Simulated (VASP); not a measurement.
Here is a VASP 6.6.1 calculation.

File INCAR:

```
  ALGO = Normal
  EDIFF = 1E-7
  EDIFFG = -0.01
  ENCUT = 600
  GGA = PE
  IBRION = 2
  ISIF = 3
  ISMEAR = 0
  LASPH = True
  LCHARG = False
  LREAL = False
  LWAVE = False
  NELM = 100
  NSW = 80
  PREC = Accurate
  SIGMA = 0.1
```

The input KPOINTS:

```
k-points
0
Gamma
  16 16 16
```

The input POSCAR:

```
ZrH2
1.0
    0.0000000000      2.4031638203      2.4031638203
    2.4031638203      0.0000000000      2.4031638203
    2.4031638203      2.4031638203      0.0000000000
Zr H
1 2
Direct
    0.0000000000      0.0000000000      0.0000000000
    0.2500000000      0.2500000000      0.2500000000
    0.7500000000      0.7500000000      0.7500000000
```

Potentials or basis: VASP PAW PBE potentials, release 64 (Zr_sv, H).

Command:

```bash
$ cat potpaw_PBE.64/Zr_sv/POTCAR potpaw_PBE.64/H/POTCAR > POTCAR
$ mpirun -np 1 vasp_std > vasp.out
```

(1) Estimate the space group after relaxing (to 0.05 Å).

(2) Estimate the band gap on the k mesh.

Answers

(1) Fm-3m (No. 225).

(2) none (metal or under the smearing width).

Timing: the PBE cell relaxation behind this (3 atoms in its input) took 45 s of wall time on one MPI rank of Intel Xeon Platinum 8559C (Emerald Rapids). The host was shared with other jobs.
